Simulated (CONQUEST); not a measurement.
# CdF2 under changes of volume

One of the cells (13.035 Å³/atom); the others are scaled copies at fixed shape and fractional positions:

```
Cd F
1.0
     3.80989    0.00000    0.00000
     0.00000    3.80989    0.00000
     0.00000    0.00000    5.38800
Cd F
2 4
Direct
  0.00000 0.00000 0.00000
  0.50000 0.50000 0.50000
  0.00000 0.50000 0.25000
  0.50000 0.00000 0.75000
  0.00000 0.50000 0.75000
  0.50000 0.00000 0.25000
```

| Quantity | Value |
| --- | --- |
| Program | CONQUEST 1.3 |
| Functional | PBE |
| Potentials or basis | PseudoDojo NC PBE, SZ, grid of 40 × 40 × 60 points |
| k mesh | 7 × 7 × 5 |
| Occupations | fermi-dirac, width 0.05 eV |
| Spin | no spin polarisation |

| volume (Å³/atom) | energy over the lowest point (meV/atom) | pressure (GPa) | gap on the mesh (eV) |
| --- | --- | --- | --- |
| 12.253 | 115.64 | 20.9 | 1.08 |
| 12.513 | 84.40 | 17.5 | 0.98 |
| 12.774 | 58.76 | 14.2 | 0.89 |
| 13.035 | 38.01 | 11.3 | 0.80 |
| 13.295 | ? | ? | ? |
| 13.556 | 9.24 | 6.6 | 0.63 |
| 13.817 | 0.00 | 4.7 | 0.55 |

Q: What does the run at 13.295 Å³/atom give?

A: Energy over the lowest point 21.83 meV/atom; pressure 8.8 GPa; gap on the mesh 0.71 eV.

Worked out: A Birch-Murnaghan fit of order 3 (a polynomial in V^(-2/3)) to the other rows has no minimum within the range. It gives 21.76 meV/atom at 13.295 Å³/atom, against the run's 21.83, and -dE/dV = 8.8 GPa, against 8.8. A straight line through the other rows of the gap, of slope -4.4 eV per unit of ln V, gives 0.72 eV, against the run's 0.71.

Energies are extrapolated to zero smearing.

Caveats: the atomic basis is small; an odd mesh through Γ misses points on the zone boundary, where band edges often lie; the basis of atomic orbitals isn't converged, which shifts pressures, moduli and gaps; the run breaks the cell's symmetry a little. Spin-orbit coupling on Cd is left out.

Timing: 7 timed runs behind this (PBE equation of state) took 11 to 17 s of wall time each (median 13 s), on one thread of Intel Xeon 6975P-C (Granite Rapids). Launch command: `OMP_NUM_THREADS=1 Conquest`. The hosts were shared, so the times are rough.
